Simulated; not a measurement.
GeH₄ on several surfaces: where does it stick?

Plane-wave DFT, PBE+D3(BJ), scalar-relativistic PAW potentials, cutoff 420 eV, no spin-orbit coupling; no spin polarisation. One GeH₄ on the relaxed slab of each surface, relaxed from 2 to 3 starts; the lowest end is kept. E_ads counts from the clean slab and the free molecule, negative is bound, no zero-point or thermal terms.

```csv
surface,area per molecule (Å²),slab thickness (Å)
"Cu (Fm-3m)(100), top plane Cu",25,5.3
"Ta (Im-3m)(110), top plane Ta",31,4.6
"ZnO (P6_3mc)(100), top plane ZnO",34,6.6
```

Question: Order the surfaces by binding, and say what becomes of the molecule.

Answer:
| surface | E_ads (eV) | ends as | lowest atom over the slab (Å) |
| --- | --- | --- | --- |
| Ta (Im-3m)(110), top plane Ta | -4.80 | GeH + H + H + H | 0.87 |
| Cu (Fm-3m)(100), top plane Cu | -0.80 | one piece | 1.60 |
| ZnO (P6_3mc)(100), top plane ZnO | -0.50 | one piece | 1.56 |

Question: What does that mean for selective growth or etching at 600 K?

Answer: Where it stays in one piece the residence time is τ = 10⁻¹³ s × exp(−E_ads/k_BT): Cu (Fm-3m)(100), top plane Cu 10^-6 s, ZnO (P6_3mc)(100), top plane ZnO 10^-9 s. Where it came apart without a barrier in the relaxation, the energy is that of a reaction, and the way back is recombination. The spread of 4.30 eV between the strongest and the weakest surface is 83 k_BT, which favours Ta (Im-3m)(110), top plane Ta. Selectivity in a process also hangs on barriers, coverage, defects and the groups that really cover the surface; few starts were tried, so lower ends can exist.

Spin-orbit coupling, left out, matters for the members with heavy elements. Slabs are thin, meshes coarse (errors of a tenth or two of an eV), and their faces ideal or simply closed, not reconstructed as in a reactor.

Cost: about 300 core-minutes for the runs cited, on Intel Xeon 6975P-C (Granite Rapids), Intel Xeon Platinum 8488C (Sapphire Rapids), Intel Xeon Platinum 8259CL (Skylake/Cascade Lake) (shared hosts).